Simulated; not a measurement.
PdF₂, a database entry at a rescaled volume

```
Pd F
1.0
     5.30941    0.00000    0.00000
     0.00000    5.30941    0.00000
     0.00000    0.00000    5.30941
Pd F
4 8
Direct
  0.00000 0.00000 0.00000
  0.50000 0.00000 0.50000
  0.50000 0.50000 0.00000
  0.00000 0.50000 0.50000
  0.34400 0.34400 0.34400
  0.15600 0.65600 0.84400
  0.84400 0.15600 0.65600
  0.65600 0.84400 0.15600
  0.65800 0.65800 0.65800
  0.84200 0.34200 0.15800
  0.15800 0.84200 0.34200
  0.34200 0.15800 0.84200
```

Single point with LDA, no spin polarisation. Cutoff 420 eV, PAW datasets, 5×5×5 Γ-centred k mesh, tetrahedron filling.

At the Fermi level: It is a metal, with about 8.5 states/eV a cell as the mean within 0.25 eV of the Fermi level, mostly Pd d (70 %) and F p (28 %).
Formation energy: -1.18 eV an atom against the elements' usual phases (free molecules for gases, crystals otherwise, with no correction for O₂ or N₂), so it is bound against them; other compounds may still compete. Relaxing would lower it.
Forces: The largest is on F5 (and as large on other atoms): 0.13 eV/Å, components (-0.07, -0.07, -0.07). It makes 87° with the line to a nearest neighbour, Pd2 at 2.17 Å.
Charges: Bader charges in e: Pd +1.14, F -0.57. In the mean Pd gives up most and F takes most.

Origin: a database entry at a rescaled volume. Caveats: empty levels are not fully converged; many states at the Fermi level without spin polarisation, so a magnetic state may lie lower; forces and stress under tetrahedra may miss the slope of the energy.

Cost: the run behind this (12 atoms in its input) took 2 min of wall time on one thread (processor not recorded). The program was a development build.
